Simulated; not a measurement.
**LuHg, a database entry at a rescaled volume**

```xyz
2
Lattice="3.5733 0.0000 0.0000 0.0000 3.5733 0.0000 0.0000 0.0000 3.5733" Properties=species:S:1:pos:R:3 pbc="T T T"
Hg    0.0000    0.0000    0.0000
Lu    1.7866    1.7866    1.7866
```

Method: PBE, spin-orbit coupling; PAW, plane waves to 420 eV, 9×9×9 Γ-centred mesh, fermi-dirac occupations (width 0.1 eV), atoms fixed.

The state carries no moments; the state need not be the lowest.

(1) Is the cell too large or too small?

(2) Metal or insulator?

(3) What is the formation energy?

(4) Give the Bader charges.

Origin: a database entry at a rescaled volume. Caveats: started without moments under time reversal, so no moment could form.

## Answers

(1) The pressure is 4.5 GPa (compression positive), so with the atoms held at these fractions the cell would first expand.

(2) It is a metal, with about 1.1 states/eV a cell as the mean within 0.25 eV of the Fermi level, mostly Lu d (79 %).

(3) -0.50 eV an atom against the elements' usual phases (free molecules for gases, crystals otherwise, with no correction for O₂ or N₂), so it is bound against them; other compounds may still compete. Relaxing would lower it.

(4) Bader charges in e: Lu +1.48, Hg -1.48. In the mean Lu gives up most and Hg takes most.

Run time: the run behind this (2 atoms in its input) took 36 s of wall time on 2 threads (processor not recorded). Command: `dft run input.yaml --threads 2 --pin off --max-ram 5120MiB --backend cpu --events-out ev --progress --plain --runs-dir out`. The program was a development build.
